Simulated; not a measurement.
**CrN: the effect of functional**

Crystal: CrN.

```xyz
2
Lattice="0.0000 2.2430 2.2430 2.2430 0.0000 2.2430 2.2430 2.2430 0.0000" Properties=species:S:1:pos:R:3 pbc="T T T"
Cr    3.3645    3.3645    3.3645
N     0.0000    0.0000    0.0000
```

The cell comes from a database or a generator and needn't be the stable form of this composition.

The cell isn't the ideal one: volume scaled by 1.06.

Alike in all runs:

* Program: an electronic-structure code
* Task: single point
* Potentials or basis: built-in PAW
* k mesh: 10 × 10 × 10
* Occupations: fermi-dirac, width 0.05 eV
* Spin: collinear spin, ferromagnetic start
* Starting moments: [3.0, 0.0] μB

Task: One run gave: pressure -12.3 GPa; moment 2.24 μB. Which functional did it use?
A. LDA
B. r2SCAN
C. PBEsol

Result: B.

| functional | cutoff | pressure (GPa) | moment (μB) |
| --- | --- | --- | --- |
| LDA | 420 eV (not typed: the program's choice for these potentials) | -25.9 | 1.91 |
| PBEsol | 420 eV (not typed: the program's choice for these potentials) | -19.2 | 2.01 |
| r2SCAN | 500 eV (not typed: the program's choice for these potentials) | -12.3 | 2.24 |

Caveats: a cell with one magnetic atom can't hold antiferromagnetic order, which such compounds often take; the PAW data sets come from PBE, with cores solved anew for the run's functional, which leaves a small shift of forces and pressure; the magnetic or orbital state may not be the lowest (some runs).

Wall times with 2 atoms in the input: PBEsol single point, 4.6 s; LDA single point, 5.1 s; r2SCAN single point, 10 s. They ran on one thread of Intel Xeon at 2.3 GHz. Launch command: `dft run input.yaml --threads 1 --pin off --max-ram 3584MiB --backend cpu --events-out ev --progress --plain --runs-dir out`. This isn't a like-for-like benchmark. The hosts were shared with other jobs. The program was a development build.
